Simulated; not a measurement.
# CdCl2: a listed cell, distorted in several ways

A set of self-consistent runs on CdCl2 under random distortions, further strains and shifts, swapped elements, distortions that keep the symmetry, to map its energy surface near the listed cell.

Computed with an electronic-structure code (DFT PBE, scalar-relativistic, plane waves, PAW, unless a step's input says otherwise).

1 further run of the same task is left out (set aside as unsound or not needed).

## Step 1: The starting structure

Symmetry: R-3m, No. 166, trigonal system. The conventional cell has a = 3.853 Å, b = 3.853 Å, c = 17.458 Å, α = 90.00°, β = 90.00°, γ = 120.00°. Cd (site symmetry -3m) has 6 Cl at 2.66 Å as nearest neighbours. Cl (site symmetry 3m) is surrounded by 3 Cd at 2.66 Å.

Structure file:

```xyz
3
Lattice="1.9267 1.1124 5.8192 -1.9267 1.1124 5.8192 0.0000 -2.2248 5.8192" Properties=species:S:1:pos:R:3 pbc="T T T"
Cd    0.0000    0.0000    0.0000
Cl    0.0000    0.0000   13.0932
Cl    0.0000    0.0000    4.3644
```

The structure comes from the Crystallography Open Database.

## Step 2: A change within a subgroup

What differs from the listed cell: strain xx, yy, zz, yz, xz, xy = -0.2, +0.7, +1.0, -0.5, -1.0, -0.5 %; atoms moved by 0.06 Å root mean square, at most 0.07 Å.

input.yaml

```yaml
crystal:
  lattice:
    - [1.8599403035, 1.0808563705, 5.853875552]
    - [-1.9864250883, 1.0983510596, 5.8924101095]
    - [-0.0480915472, -2.2698125464, 5.8904628498]
  atoms:
    - { symbol: Cd, position: [0.0, 0.0, 0.0] }
    - { symbol: Cl, position: [0.7399860878, 0.7586539241, 0.7408365713] }
    - { symbol: Cl, position: [0.2600139122, 0.2413460759, 0.2591634287] }
basis:
  ecutwfc: 420
kpoints:
  mp_grid: { grid: [9, 9, 9] }
hamiltonian:
  xc: pbe
scf:
  occupations: { method: gaussian, width: 0.02 }
output:
  forces: true
  stress: true
  eigenvalues: true
```

Command:

```bash
$ dft run input.yaml --threads 1 --pin off --max-ram 1331MiB --backend cpu --events-out ev --progress --plain --runs-dir out
```

Standard output (excerpt; [...] marks lines left out):

```text
Warning: RAYON_NUM_THREADS=1 ignored (pool sized by the plan → 1); use --threads N
[...]
Pseudopotentials: kind: paw
Pseudopotential: Cd, paw, valence charge 20, recommended cutoff 420 eV (normal), Cd.paw
Pseudopotential: Cl, paw, valence charge 7, recommended cutoff 420 eV (normal), Cl.paw
Functional definition: PBE
[...]
Crystal: 3 atoms, lattice volume = 75.954 Å³
Basis set: ecut = 420 eV, 1481 PW (Γ), FFT grids on a1−a2, a1−a3, a1, exchange–correlation on 54×54×90 points (8 copies of the dense FFT grid, shifted against one another)
Bands: 21, of which v1, the nominal top of the filled ones, is band 17 counted from 1 (16 counted from 0)
Symmetry: 2 space group operations
Space group: P-1 (ITA 2), of the structure as read, at distance tolerance 4.2e-5 Å
k-points: 365 of 729
[...]
SCF iter   1: F=—  HF=-10416.714447 eV  |F-HF|=—  |Δ(HF+E_count)|=         —  Δρ=4.00e-4  dr2=7.93e-5  ethr=1.77e-3  ⟨swp⟩=6.1  Hψ=35842  notcnv=0
[...]
SCF iter   6: F=-10416.715295 eV  HF=-10416.715295 eV  |F-HF|=1.09e-9  |Δ(HF+E_count)|=   6.83e-9  Δρ=2.03e-6  dr2=3.57e-9  ethr=7.20e-11  ⟨swp⟩=2.0  Hψ=27792  notcnv=0
[...]
SCF converged after 6 iterations
Free energy (F): -10416.715295 eV
[...]
E sigma→0 (E₀):  -10416.715295 eV
Fermi energy:    5.490988 eV
[...]
--- Forces (eV/Å), atoms counted from 1 ---
  atom   1  Cd     0.00000000     0.00000000     0.00000000
  atom   2  Cl     0.14996883    -0.00504979     0.22476519
  atom   3  Cl    -0.14996883     0.00504979    -0.22476519
[...]
--- Stress (GPa, compression-positive) ---
        2.504267       0.309783       0.865892
        0.309783       2.245174       0.000462
        0.865892       0.000462       2.554179
  P = ⅓ Tr σ = 2.4345 GPa (24.345 kbar)
--- Band table (eV; the first three rows and the last of 365) ---
  k-point 0: bands = ["-96.4385", "-57.5337", "-57.5259", "-57.5147", "-10.0757", "-9.3375", "-2.8868", "-2.8229", "-2.6625", "-2.4096", "-2.4032", "0.7760", "2.9298", "3.0917", "3.4463", "3.4825", "3.5569", "7.2480", "9.8558", "12.5199", "12.8509"]
[...]
```

Wall time 51 s (1 thread of an x86-64 CPU, shared host); peak memory 0.68 GiB.

## Step 3: A change within a subgroup

The change: strain xx, yy, zz, yz, xz, xy = +5.0, -1.9, -0.7, -0.5, +0.9, -6.0 %; atoms moved by 0.03 Å root mean square, at most 0.04 Å.

input.yaml

```yaml
crystal:
  lattice:
    - [2.0098163231, 0.9447987226, 5.7899224643]
    - [-2.0369287677, 1.1760060676, 5.7547018787]
    - [0.186675212, -2.2129810934, 5.7899325377]
  atoms:
    - { symbol: Cd, position: [0.0, 0.0, 0.0] }
    - { symbol: Cl, position: [0.7499426847, 0.7559900699, 0.7499426847] }
    - { symbol: Cl, position: [0.2500573153, 0.2440099301, 0.2500573153] }
basis:
  ecutwfc: 420
kpoints:
  mp_grid: { grid: [9, 9, 9] }
hamiltonian:
  xc: pbe
scf:
  occupations: { method: gaussian, width: 0.02 }
output:
  forces: true
  stress: true
  eigenvalues: true
  populations: true
```

Command:

```bash
$ dft run input.yaml --threads 1 --pin off --max-ram 1331MiB --backend cpu --events-out ev --progress --plain --runs-dir out
```

Standard output (excerpt; [...] marks lines left out):

```text
Warning: 2 symmetry operations that the atoms keep within the bar at which the run's group was sought (crystal.symmetry.tolerance 1.0e-5, or twice it) were not taken beside the 2 unitary ones that the detection took (of a slab, those that keep its plane). If the more symmetric cell is [...]
Warning: RAYON_NUM_THREADS=1 ignored (pool sized by the plan → 1); use --threads N
[...]
[... 4 set-up lines as earlier in the session ...]
[...]
Crystal: 3 atoms, lattice volume = 76.266 Å³
Basis set: ecut = 420 eV, 1493 PW (Γ), FFT grids on a1−a3, a2−a3, a3, exchange–correlation on 50×60×90 points (8 copies of the dense FFT grid, shifted against one another)
Bands: 21, of which v1, the nominal top of the filled ones, is band 17 counted from 1 (16 counted from 0)
[... 1 set-up line as earlier in the session ...]
[...]
SCF iter   6: F=-10416.628367 eV  HF=-10416.628367 eV  |F-HF|=1.44e-9  |Δ(HF+E_count)|=   1.25e-8  Δρ=3.84e-6  dr2=1.47e-8  ethr=2.94e-10  ⟨swp⟩=4.0  Hψ=25760  notcnv=0
[...]
SCF converged after 6 iterations
Free energy (F): -10416.628367 eV
[...]
E sigma→0 (E₀):  -10416.628367 eV
Fermi energy:    5.359008 eV
[...]
--- Forces (eV/Å), atoms counted from 1 ---
  atom   1  Cd     0.00000000     0.00000000     0.00000000
  atom   2  Cl    -0.02155515     0.01245537    -0.38934855
  atom   3  Cl     0.02155515    -0.01245537     0.38934855
[...]
--- Stress (GPa, compression-positive) ---
       -1.290614       2.062713      -0.610888
        2.062713       1.091182       0.352788
       -0.610888       0.352788      -0.028792
  P = ⅓ Tr σ = -0.0761 GPa (-0.761 kbar)
--- Band table (eV; the first three rows and the last of 365) ---
  k-point 0: bands = ["-96.5707", "-57.6767", "-57.6563", "-57.6274", "-9.9296", "-9.2333", "-2.8987", "-2.8037", "-2.7111", "-2.5163", "-2.4821", "0.7026", "2.8095", "3.2068", "3.3433", "3.6156", "3.6636", "6.8498", "9.6584", "12.2062", "13.4163"]
[...]
--- Löwdin populations: 3 sites ---
  site symbol       q [e]
     0     Cd     18.6668
     1     Cl      7.5760
     2     Cl      7.5760
  spilling = 0.005330 (of n_electrons = 34.000000)
```

Wall time 61 s (1 thread of an x86-64 CPU, shared host); peak memory 0.66 GiB.

By site:

| atom | Löwdin electrons |
| --- | --- |
| Cd1 | 18.67 |
| Cl2 | 7.58 |
| Cl3 | 7.58 |

The Löwdin counts miss 0.18 of the 34 electrons, which the atomic orbitals do not span, so they are no charges.

## Step 4: A distortion that keeps the symmetry

Against the listed cell: strain xx, yy, zz, yz, xz, xy = -2.9, -2.9, -5.9, +0.0, +0.0, +0.0 %; atoms moved by 0.15 Å root mean square, at most 0.18 Å.

input.yaml

```yaml
crystal:
  lattice:
    - [1.8709298359, 1.0801818444, 5.4761103805]
    - [-1.8709298359, 1.0801818444, 5.4761103805]
    - [0.0, -2.1603636888, 5.4761103805]
  atoms:
    - { symbol: Cd, position: [0.0, 0.0, 0.0] }
    - { symbol: Cl, position: [0.7605232896, 0.7605232896, 0.7605232896] }
    - { symbol: Cl, position: [0.2394767104, 0.2394767104, 0.2394767104] }
basis:
  ecutwfc: 420
kpoints:
  mp_grid: { grid: [9, 9, 9] }
hamiltonian:
  xc: pbe
scf:
  occupations: { method: gaussian, width: 0.02 }
output:
  forces: true
  stress: true
  eigenvalues: true
```

Command:

```bash
$ dft run input.yaml --threads 1 --pin off --max-ram 1331MiB --backend cpu --events-out ev --progress --plain --runs-dir out
```

Standard output (excerpt; [...] marks lines left out):

```text
Warning: RAYON_NUM_THREADS=1 ignored (pool sized by the plan → 1); use --threads N
[...]
[... 4 set-up lines as earlier in the session ...]
[...]
Crystal: 3 atoms, lattice volume = 66.401 Å³
Basis set: ecut = 420 eV, 1303 PW (Γ), FFT grids on a1−a3, a2−a3, a3, exchange–correlation on 54×54×80 points (8 copies of the dense FFT grid, shifted against one another)
Bands: 21, of which v1, the nominal top of the filled ones, is band 17 counted from 1 (16 counted from 0)
Symmetry: 12 space group operations
Space group: R-3m (ITA 166), of the structure as read, at distance tolerance 4.0e-5 Å
k-points: 85 of 729
[...]
SCF iter   1: F=—  HF=-10416.462480 eV  |F-HF|=—  |Δ(HF+E_count)|=         —  Δρ=6.23e-4  dr2=1.58e-4  ethr=1.77e-3  ⟨swp⟩=5.8  Hψ=8134  notcnv=0
[...]
SCF iter   6: F=-10416.463741 eV  HF=-10416.463741 eV  |F-HF|=8.99e-9  |Δ(HF+E_count)|=   6.00e-8  Δρ=5.30e-6  dr2=2.11e-8  ethr=2.94e-10  ⟨swp⟩=4.9  Hψ=7156  notcnv=0
[...]
SCF converged after 6 iterations
Free energy (F): -10416.463741 eV
[...]
E sigma→0 (E₀):  -10416.463741 eV
Fermi energy:    7.226815 eV
[...]
--- Forces (eV/Å), atoms counted from 1 ---
  atom   1  Cd    -0.00000000     0.00000000     0.00000000
  atom   2  Cl     0.00000000    -0.00000000    -0.73846995
  atom   3  Cl     0.00000000     0.00000000     0.73846995
[...]
--- Stress (GPa, compression-positive) ---
        4.191372       0.000000       0.000000
        0.000000       4.191372       0.000000
        0.000000       0.000000       3.441022
  P = ⅓ Tr σ = 3.9413 GPa (39.413 kbar)
--- Band table (eV; the first three rows and the last of 85) ---
  k-point 0: bands = ["-94.8081", "-55.8993", "-55.8993", "-55.8819", "-8.6134", "-7.5781", "-1.1554", "-1.1554", "-1.0922", "-0.7700", "-0.7700", "1.8850", "4.9819", "4.9819", "5.1124", "5.1124", "5.3424", "8.7807", "11.7157", "14.6193", "14.6193"]
[...]
```

Run time: 11 s. Hardware: 1 thread of an x86-64 CPU, shared host; peak memory 0.41 GiB.

## Step 5: One element swapped, cell strained: Cd → Zn, first probe

The change: Zn takes all sites of Cd, and lengths are scaled by 0.962 as a first guess of the size; strain xx, yy, zz, yz, xz, xy = +1.9, +1.9, +1.9, +0.0, +0.0, +0.0 %.

input.yaml

```yaml
crystal:
  lattice:
    - [1.8893092253, 1.0907931898, 5.7061971701]
    - [-1.8893092253, 1.0907931898, 5.7061971701]
    - [0.0, -2.1815863796, 5.7061971701]
  atoms:
    - { symbol: Zn, position: [0.0, 0.0, 0.0] }
    - { symbol: Cl, position: [0.75, 0.75, 0.75] }
    - { symbol: Cl, position: [0.25, 0.25, 0.25] }
basis:
  ecutwfc: 420
kpoints:
  mp_grid: { grid: [6, 6, 6] }
hamiltonian:
  xc: pbe
scf:
  occupations: { method: gaussian, width: 0.1 }
output:
  forces: true
  stress: true
  eigenvalues: true
```

Command:

```bash
$ dft run input.yaml --threads 1 --pin off --max-ram 1331MiB --backend cpu --events-out ev --progress --plain --runs-dir out
```

Standard output (excerpt; [...] marks lines left out):

```text
[...]
SCF converged after 7 iterations
Free energy (F): -5481.054128 eV
[...]
E sigma→0 (E₀):  -5481.054128 eV
Fermi energy:    3.744828 eV
[...]
--- Forces (eV/Å), atoms counted from 1 ---
  atom   1  Zn    -0.00000000     0.00000000     0.00000000
  atom   2  Cl     0.00000000     0.00000000    -0.90189953
  atom   3  Cl     0.00000000    -0.00000000     0.90189953
[...]
--- Stress (GPa, compression-positive) ---
       -5.566872       0.000000       0.000000
        0.000000      -5.566872      -0.000000
        0.000000      -0.000000      -3.354442
  P = ⅓ Tr σ = -4.8294 GPa (-48.294 kbar)
--- Band table (eV; the first three rows and the last of 32) ---
  k-point 0: bands = ["-11.6059", "-10.8099", "-2.8865", "-2.8865", "-2.8547", "-2.6212", "-2.6212", "-1.0620", "1.6933", "1.6933", "1.7953", "1.7953", "2.1490", "5.3222", "8.3422", "10.7325", "10.7325"]
[...]
```

Run time: 5 s. Hardware: 1 thread of an x86-64 CPU, shared host; peak memory 0.36 GiB.

## Step 6: One element swapped, cell strained: Cd → Zn

Changes to input.yaml since step 5:

```diff
@@ -12,3 +12,3 @@
 kpoints:
-  mp_grid: { grid: [6, 6, 6] }
+  mp_grid: { grid: [9, 9, 9] }
 hamiltonian:
@@ -16,3 +16,3 @@
 scf:
-  occupations: { method: gaussian, width: 0.1 }
+  occupations: { method: gaussian, width: 0.02 }
 output:
```

Command:

```bash
$ dft run input.yaml --threads 1 --pin off --max-ram 1331MiB --backend cpu --events-out ev --progress --plain --runs-dir out
```

Standard output (excerpt; [...] marks lines left out):

```text
Warning: RAYON_NUM_THREADS=1 ignored (pool sized by the plan → 1); use --threads N
[...]
[... 1 set-up line as earlier in the session ...]
Pseudopotential: Zn, paw, valence charge 12, recommended cutoff 420 eV (normal), Zn.paw
[... 2 set-up lines as earlier in the session ...]
[...]
Crystal: 3 atoms, lattice volume = 70.558 Å³
Basis set: ecut = 420 eV, 1399 PW (Γ), FFT grids on a1−a3, a2−a3, a3, exchange–correlation on 54×54×90 points (8 copies of the dense FFT grid, shifted against one another)
Bands: 17, of which v1, the nominal top of the filled ones, is band 13 counted from 1 (12 counted from 0)
[... 1 set-up line as earlier in the session ...]
Space group: R-3m (ITA 166), of the structure as read, at distance tolerance 4.1e-5 Å
k-points: 85 of 729
[...]
SCF iter   1: F=—  HF=-5481.054373 eV  |F-HF|=—  |Δ(HF+E_count)|=         —  Δρ=7.16e-4  dr2=1.86e-4  ethr=1.77e-3  ⟨swp⟩=6.3  Hψ=7950  notcnv=0
[...]
SCF iter   7: F=-5481.054302 eV  HF=-5481.054302 eV  |F-HF|=2.54e-10  |Δ(HF+E_count)|=   2.80e-8  Δρ=1.89e-6  dr2=2.51e-9  ethr=3.85e-10  ⟨swp⟩=4.0  Hψ=4895  notcnv=0
[...]
SCF converged after 7 iterations
Free energy (F): -5481.054302 eV
[...]
E sigma→0 (E₀):  -5481.054302 eV
Fermi energy:    3.743233 eV
[...]
--- Forces (eV/Å), atoms counted from 1 ---
  atom   1  Zn    -0.00000000    -0.00000000     0.00000000
  atom   2  Cl     0.00000000     0.00000000    -0.90181532
  atom   3  Cl     0.00000000    -0.00000000     0.90181532
[...]
--- Stress (GPa, compression-positive) ---
       -5.569363       0.000000       0.000000
        0.000000      -5.569363      -0.000000
        0.000000      -0.000000      -3.353858
  P = ⅓ Tr σ = -4.8309 GPa (-48.309 kbar)
--- Band table (eV; the first three rows and the last of 85) ---
  k-point 0: bands = ["-11.6061", "-10.8101", "-2.8864", "-2.8864", "-2.8547", "-2.6210", "-2.6210", "-1.0621", "1.6931", "1.6931", "1.7951", "1.7951", "2.1488", "5.3221", "8.3422", "10.7324", "10.7324"]
[...]
```

Wall time 11 s (1 thread of an x86-64 CPU, shared host); peak memory 0.4 GiB.

## Step 7: A distortion that keeps the symmetry

Against the listed cell: strain xx, yy, zz, yz, xz, xy = +0.7, +0.7, +3.7, +0.0, +0.0, +0.0 %; atoms moved by 0.03 Å root mean square, at most 0.04 Å.

input.yaml

```yaml
crystal:
  lattice:
    - [1.9396947538, 1.1198832883, 6.0329506873]
    - [-1.9396947538, 1.1198832883, 6.0329506873]
    - [0.0, -2.2397665765, 6.0329506873]
  atoms:
    - { symbol: Cd, position: [0.0, 0.0, 0.0] }
    - { symbol: Cl, position: [0.7478953421, 0.7478953421, 0.7478953421] }
    - { symbol: Cl, position: [0.2521046579, 0.2521046579, 0.2521046579] }
basis:
  ecutwfc: 420
kpoints:
  mp_grid: { grid: [9, 9, 9] }
hamiltonian:
  xc: pbe
scf:
  occupations: { method: gaussian, width: 0.02 }
output:
  forces: true
  stress: true
  eigenvalues: true
```

Command:

```bash
$ dft run input.yaml --threads 1 --pin off --max-ram 1331MiB --backend cpu --events-out ev --progress --plain --runs-dir out
```

Standard output (excerpt; [...] marks lines left out):

```text
Warning: RAYON_NUM_THREADS=1 ignored (pool sized by the plan → 1); use --threads N
[...]
[... 4 set-up lines as earlier in the session ...]
[...]
Crystal: 3 atoms, lattice volume = 78.630 Å³
Basis set: ecut = 420 eV, 1545 PW (Γ), FFT grids on a1−a3, a2−a3, a3, exchange–correlation on 54×54×90 points (8 copies of the dense FFT grid, shifted against one another)
Bands: 21, of which v1, the nominal top of the filled ones, is band 17 counted from 1 (16 counted from 0)
[... 1 set-up line as earlier in the session ...]
Space group: R-3m (ITA 166), of the structure as read, at distance tolerance 4.3e-5 Å
k-points: 85 of 729
[...]
SCF iter   1: F=—  HF=-10416.743695 eV  |F-HF|=—  |Δ(HF+E_count)|=         —  Δρ=3.89e-4  dr2=1.02e-4  ethr=1.77e-3  ⟨swp⟩=6.1  Hψ=8402  notcnv=0
[...]
SCF iter   6: F=-10416.744709 eV  HF=-10416.744709 eV  |F-HF|=1.01e-8  |Δ(HF+E_count)|=   9.98e-9  Δρ=4.44e-6  dr2=2.74e-8  ethr=2.94e-10  ⟨swp⟩=4.0  Hψ=5852  notcnv=0
[...]
SCF converged after 6 iterations
Free energy (F): -10416.744709 eV
[...]
E sigma→0 (E₀):  -10416.744709 eV
Fermi energy:    4.952367 eV
[...]
--- Forces (eV/Å), atoms counted from 1 ---
  atom   1  Cd     0.00000000     0.00000000     0.00000000
  atom   2  Cl    -0.00000000    -0.00000000    -0.19372698
  atom   3  Cl     0.00000000     0.00000000     0.19372698
[...]
--- Stress (GPa, compression-positive) ---
        0.173719       0.000000       0.000000
        0.000000       0.173719      -0.000000
        0.000000      -0.000000      -0.113191
  P = ⅓ Tr σ = 0.0781 GPa (0.781 kbar)
--- Band table (eV; the first three rows and the last of 85) ---
  k-point 0: bands = ["-96.8800", "-57.9645", "-57.9636", "-57.9636", "-10.2941", "-9.6746", "-3.1922", "-3.1922", "-3.0407", "-2.8244", "-2.8244", "0.3862", "2.7055", "2.7055", "3.0399", "3.1073", "3.1073", "6.6574", "9.5119", "12.3482", "12.3482"]
[...]
```

Run time: 12 s. Hardware: 1 thread of an x86-64 CPU, shared host; peak memory 0.42 GiB.

## Step 8: Random moves and strain, cell strained

What differs from the listed cell: strain xx, yy, zz, yz, xz, xy = -0.6, -4.4, -2.7, +0.4, -2.0, -1.2 %; atoms moved by 0.06 Å root mean square, at most 0.08 Å.

input.yaml

```yaml
crystal:
  lattice:
    - [1.7848481487, 1.0655176794, 5.6283248466]
    - [-2.0448703143, 1.1127225124, 5.7053939616]
    - [-0.0891304983, -2.1016011821, 5.6522091375]
  atoms:
    - { symbol: Cd, position: [-0.0065850283, -0.015714496, 0.0125198481] }
    - { symbol: Cl, position: [0.7485944934, 0.7647721801, 0.7436394308] }
    - { symbol: Cl, position: [0.2579905349, 0.2509423159, 0.2438407211] }
basis:
  ecutwfc: 420
kpoints:
  mp_grid: { grid: [9, 9, 9] }
hamiltonian:
  xc: pbe
scf:
  occupations: { method: gaussian, width: 0.02 }
output:
  forces: true
  stress: true
  eigenvalues: true
```

Command:

```bash
$ dft run input.yaml --threads 1 --pin off --max-ram 1331MiB --backend cpu --events-out ev --progress --plain --runs-dir out
```

Standard output (excerpt; [...] marks lines left out):

```text
Warning: RAYON_NUM_THREADS=1 ignored (pool sized by the plan → 1); use --threads N
[...]
[... 4 set-up lines as earlier in the session ...]
[...]
Crystal: 3 atoms, lattice volume = 69.146 Å³
Basis set: ecut = 420 eV, 1345 PW (Γ), FFT grids on a1−a3, a2−a3, a1, exchange–correlation on 50×54×90 points (8 copies of the dense FFT grid, shifted against one another)
Bands: 21, of which v1, the nominal top of the filled ones, is band 17 counted from 1 (16 counted from 0)
Symmetry: 1 space group operations
Space group: P1 (ITA 1), of the structure as read, at distance tolerance 4.1e-5 Å
k-points: 365 of 729 (time reversal used)
[...]
SCF iter   1: F=—  HF=-10416.532079 eV  |F-HF|=—  |Δ(HF+E_count)|=         —  Δρ=4.75e-4  dr2=1.27e-4  ethr=1.77e-3  ⟨swp⟩=6.2  Hψ=35434  notcnv=0
[...]
SCF iter   6: F=-10416.533063 eV  HF=-10416.533063 eV  |F-HF|=1.94e-9  |Δ(HF+E_count)|=   1.46e-7  Δρ=3.03e-6  dr2=1.11e-8  ethr=2.94e-10  ⟨swp⟩=5.0  Hψ=32445  notcnv=0
[...]
SCF converged after 6 iterations
Free energy (F): -10416.533063 eV
[...]
E sigma→0 (E₀):  -10416.533063 eV
Fermi energy:    6.826230 eV
[...]
--- Forces (eV/Å), atoms counted from 1 ---
  atom   1  Cd     0.12530085     0.30490345     0.52770952
  atom   2  Cl     0.16109861    -0.22595381     0.16575492
  atom   3  Cl    -0.28640233    -0.07893409    -0.69338853
[...]
--- Stress (GPa, compression-positive) ---
        6.218568       0.938713       1.459688
        0.938713       7.459295      -0.442972
        1.459688      -0.442972       5.788809
  P = ⅓ Tr σ = 6.4889 GPa (64.889 kbar)
--- Band table (eV; the first three rows and the last of 365) ---
  k-point 0: bands = ["-95.2969", "-56.4040", "-56.3804", "-56.3751", "-9.2850", "-8.2693", "-1.8599", "-1.7934", "-1.6402", "-1.3056", "-1.2931", "1.5962", "4.0641", "4.1793", "4.6471", "4.6739", "4.8546", "8.6065", "11.0500", "13.7184", "14.3698"]
[...]
```

It took 72 s on 1 thread of an x86-64 CPU, shared host; peak memory 0.74 GiB.

## Step 9: All points side by side

```
step                                         case  energy (meV/atom)  pressure (GPa)  largest force (eV/Å)  gap on the mesh (eV)
   2                   a change within a subgroup               +0.0             2.4                  0.27                  3.51
   3                   a change within a subgroup              +29.0            -0.1                  0.39                  2.98
   4         a distortion that keeps the symmetry              +83.9             3.9                  0.74                  3.11
   6  one element swapped, cell strained: Cd → Zn                n/a            -4.8                  0.90                  3.16
   7         a distortion that keeps the symmetry               -9.8             0.1                  0.19                  3.41
   8       random moves and strain, cell strained              +60.7             6.5                  0.75                  3.56
```

Energies are counted from step 2, with the smearing taken to zero. Other atoms or functionals have another zero of energy (n/a). 

What this shows: Among the distorted cells of the listed formula and level the largest force, 0.75 eV/Å, acts on Cl3 in step 8. Among the distorted cells of the listed formula and level the gap runs from 2.98 eV to 3.56 eV.

These are semilocal Kohn-Sham gaps, which aren't the measured quantity. Such gaps usually fall short of the measured ones.
